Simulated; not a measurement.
# AlRh: the effect of functional

Crystal: AlRh.

```
Rh Al
1.0
     3.03572    0.00000    0.00000
     0.00000    3.03572    0.00000
     0.00000    0.00000    3.03572
Rh Al
1 1
Direct
  0.50000 0.50000 0.50000
  0.00000 0.00000 0.00000
```

The cell comes from a database or a generator and needn't be the stable form of this composition.

The cell isn't the ideal one: volume scaled by 1.06.

Alike in all runs:

- Program: an electronic-structure code
- Task: single point
- Potentials or basis: all-electron LAPW, scalar-relativistic
- Basis error allowed: 0.001 eV/atom
- k mesh: 9 × 9 × 9
- Occupations: fermi-dirac, width 0.05 eV
- Spin: no spin polarisation

Task: One run gave: pressure -10.8 GPa. Which functional did it use?
A. LDA
B. PBEsol
C. r2SCAN

Result: C.

```csv
functional,cutoff,pressure (GPa)
LDA,235 eV (chosen from the basis error),-16.2
PBEsol,234 eV (chosen from the basis error),-11.8
r2SCAN,234 eV (chosen from the basis error),-10.8
```

Runs at the PBE level aren't shown here.

Wall times with 2 atoms in the input: PBEsol single point, 6.3 s; LDA single point, 6.4 s; r2SCAN single point, 8.5 s. They ran on one thread of Intel Xeon at 2.7 GHz. This isn't a like-for-like benchmark. The hosts were shared, and the program was a development build.
